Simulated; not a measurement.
CaAlSiHO₅ — electric field gradients

The cell is a Materials Project structure (computed, not necessarily an observed phase).

```cif
data_CaAlSiHO5
_symmetry_space_group_name_H-M 'P2_12_12_1'
_symmetry_Int_Tables_number 19
_cell_length_a 5.7515
_cell_length_b 7.1200
_cell_length_c 8.6050
_cell_angle_alpha 90.000
_cell_angle_beta 90.000
_cell_angle_gamma 90.000
loop_
_atom_site_label
_atom_site_type_symbol
_atom_site_symmetry_multiplicity
_atom_site_Wyckoff_symbol
_atom_site_fract_x
_atom_site_fract_y
_atom_site_fract_z
Ca Ca 4 a 0.4697 0.6363 0.1644
Al Al 4 a 0.2428 0.2377 0.0053
Si Si 4 a 0.9876 0.3791 0.3102
H H 4 a 0.4799 0.4772 0.4931
O17 O 4 a 0.4944 0.6044 0.4358
O21 O 4 a 0.7583 0.3864 0.1929
O25 O 4 a 0.4913 0.4300 0.9288
O29 O 4 a 0.5722 0.7889 0.9329
O33 O 4 a 0.2678 0.6486 0.7107
```

One atom of each set is listed.

All values are calculated (DFT, PBE, plane waves and PAW, scalar-relativistic, 420 eV cutoff, Γ-centred 4×3×3 k-points, Fermi–Dirac smearing 0.02 eV), not measured.

V_zz is the principal component of the electric field gradient with the largest magnitude, η = (V_xx − V_yy)/V_zz and C_Q = eQV_zz/h.

⁴³Ca: I = 7/2, Q = -40.80 mb; ²⁷Al: I = 5/2, Q = 146.6 mb; ²H: I = 1, Q = 2.858 mb; ¹⁷O: I = 5/2, Q = -25.58 mb. Nuclear quadrupole moments: year-2017 set (Pyykkö).

(1) Which values are expected at the nuclei?

Answers

(1) 

| site | atoms | first shell | V_xx, V_yy, V_zz (10²¹ V/m²) | η | C_Q (MHz) |
| --- | --- | --- | --- | --- | --- |
| Ca | 4 | 8 O at 2.34–2.54 Å | 1.13, 1.51, -2.63 | 0.15 | 2.60 |
| Al | 4 | 6 O at 1.85–2.09 Å | -0.23, -2.37, 2.60 | 0.82 | 9.22 |
| Si | 4 | 4 O at 1.63–1.70 Å | -0.002, -1.99, 1.99 | 1.00 | – |
| H | 4 | 1 O at 1.03 Å; also 1 O at 1.51 Å | -0.89, -0.98, 1.88 | 0.05 | 0.130 |
| O17 | 4 | 1 H at 1.03 Å, 2 Al at 1.85–1.87 Å; also 1 Ca at 2.35 Å | -1.28, -6.40, 7.68 | 0.67 | -4.75 |
| O21 | 4 | 1 Si at 1.66 Å, 1 Al at 1.92 Å, angle 124°; also 2 Ca at 2.45–2.53 Å | -1.82, -4.60, 6.42 | 0.43 | -3.97 |
| O25 | 4 | 1 Si at 1.70 Å, 2 Al at 1.96–2.09 Å; also 1 Ca at 2.51 Å | -0.74, -5.99, 6.72 | 0.78 | -4.16 |
| O29 | 4 | 1 Si at 1.63 Å; also 1 H at 1.51 Å, 2 Ca at 2.34–2.49 Å | -2.32, -3.32, 5.64 | 0.18 | -3.49 |
| O33 | 4 | 1 Si at 1.66 Å, 1 Al at 1.94 Å, angle 123°; also 2 Ca at 2.48–2.54 Å | -2.51, -4.19, 6.69 | 0.25 | -4.14 |

At H V_zz points along its bond to O (within 2°). At O17 V_zz points along its shortest bond, to H (within 10°). At O29 V_zz points along its bond to Si (within 2°).

Si has no stable isotope with a ground-state quadrupole moment in the table, so no C_Q is given.

Where η is near 1 the sign of V_zz means little.

Cost: a run of the calculation behind this (36 atoms in its input) took 1.8 min of wall time on one thread of Arm Neoverse V1. Command: `dft run input.yaml --threads 1 --pin off --max-ram 2560MiB --backend cpu --events-out ev --progress --plain --runs-dir out`. The host was shared, and the program was a development build.
